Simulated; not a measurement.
CdTe: the change of energy less free atoms and pressure with volume per atom

Results calculated with an electronic-structure code, not measured. Periodic Kohn-Sham DFT of a crystal at fixed atoms; pressure and stress are positive in compression; the energy is the free energy less that of spherical unpolarised free atoms; site moments are those in the method's own spheres, positive along +z.

Cell of the first row (space group P6_3mc, No. 186):
```
CELL_PARAMETERS angstrom
4.53870 0.00000 0.00000
-2.26930 3.93060 0.00000
0.00000 0.00000 7.44720
ATOMIC_POSITIONS crystal
Cd 0.33333 0.66667 0.00036
Cd 0.66667 0.33333 0.50036
Te 0.33333 0.66667 0.37464
Te 0.66667 0.33333 0.87464
```

Settings of every row: method all-electron LAPW; functional PBE; relativity scalar; k mesh 8x8x4; filling fermi-dirac; smearing width 0.01 eV; basis error target 0.5 meV/atom; nucleus gaussian.

Atom start moment: 0 on all atoms.

Limits: no spin-orbit coupling on heavy atoms; the cell comes from a prototype or a list of computed structures and needn't be the stable phase.

| row | volume per atom (Å³) | energy less free atoms (eV/atom) | pressure (GPa) |
| --- | --- | --- | --- |
| 1 | 33.214 | -2.3647 | 3.802 |
| 2 | 33.921 | -2.3791 | 2.754 |
| 3 | 34.628 | ? | ? |
| 4 | 34.981 | -2.3927 | 1.387 |
| 5 | 35.334 | -2.3953 | 0.981 |
| 6 | 35.688 | -2.397 | 0.596 |
| 7 | 36.041 | -2.398 | 0.233 |
| 8 | 36.748 | -2.3975 | -0.436 |
| 9 | 37.454 | -2.3942 | -1.033 |

Question: what energy less free atoms and pressure should row 3 give?

Worked fit of energy less free atoms. Take u = (V_r/V)^(2/3) − 1 with V_r = 35.511 Å³ an atom, which is twice the finite (Eulerian) strain; such expansions in the strain, on which the Birch-Murnaghan equation of state is built, carry the rest volume and the bulk modulus. The shown rows have u = 0.04559, 0.03101, 0.01008, 0.00334, -0.00331, -0.00983, -0.02257, -0.03489. Least squares give energy less free atoms = −2.39629 + 0.2657 × u + 9.354 × u² eV/atom; a straight line predicts inner rows, each left out in turn, worse (root mean square 0.0049 against 5e-05 eV/atom). The rows lie off it by 0.0000, 0.0000, 0.0000, 0.0000, 0.0001, 0.0000, 0.0000, 0.0000. Its lowest point lies at u = -0.0142, or V = 36.28 Å³ an atom, and the curvature there gives the bulk modulus at fixed shape and fractions, B = (4/9)(1 + u)² E″(u)/V = 35.7 GPa. Letting shape and atoms relax would as a rule lower it, by much in layered, chain or molecular crystals. The withheld row has u = 0.01693, so the fit gives −2.39629 + 0.2657 × (0.01693) + 9.354 × (0.01693)² = -2.3891 eV/atom.

The calculation gave -2.3892 eV/atom. The fit lies 0.0001 eV/atom (0.3 % of the column's range) above it, one unit of the last digit.

Worked fit of pressure. Take u = (V_r/V)^(2/3) − 1 with V_r = 35.511 Å³ an atom, which is twice the finite (Eulerian) strain; such expansions in the strain, on which the Birch-Murnaghan equation of state is built, carry the rest volume and the bulk modulus. The shown rows have u = 0.04559, 0.03101, 0.01008, 0.00334, -0.00331, -0.00983, -0.02257, -0.03489. Least squares give pressure = 0.7857 + 57.94 × u + 172.6 × u² + 171 × u³ GPa; a parabola predicts inner rows, each left out in turn, worse (root mean square 0.0027 against 0.0006 GPa). The rows lie off it by 0.000, 0.001, 0.000, 0.000, 0.000, 0.000, 0.000, 0.000. The pressure vanishes at u = -0.0141, or V = 36.28 Å³ an atom, and there the bulk modulus at fixed shape and fractions is B = −V dP/dV = (2/3)(1 + u) dP/du = 34.9 GPa. Letting shape and atoms relax would as a rule lower it, by much in layered, chain or molecular crystals. The withheld row has u = 0.01693, so the fit gives 0.7857 + 57.94 × (0.01693) + 172.6 × (0.01693)² + 171 × (0.01693)³ = 1.817 GPa.

The calculation gave 1.817 GPa. The fit meets it to the printed digit.

Time and hardware: 9 timed runs behind this (inputs of 4 atoms) took 57 s to 2.7 min of wall time each (median 2.5 min), on one thread of various Arm Neoverse and Intel Xeon processors. Launch command: `dft run input.yaml --threads 1 --pin off --max-ram 4096MiB --backend cpu --events-out ev --progress --plain --runs-dir out`. The hosts were shared with other jobs. The program was a development build.
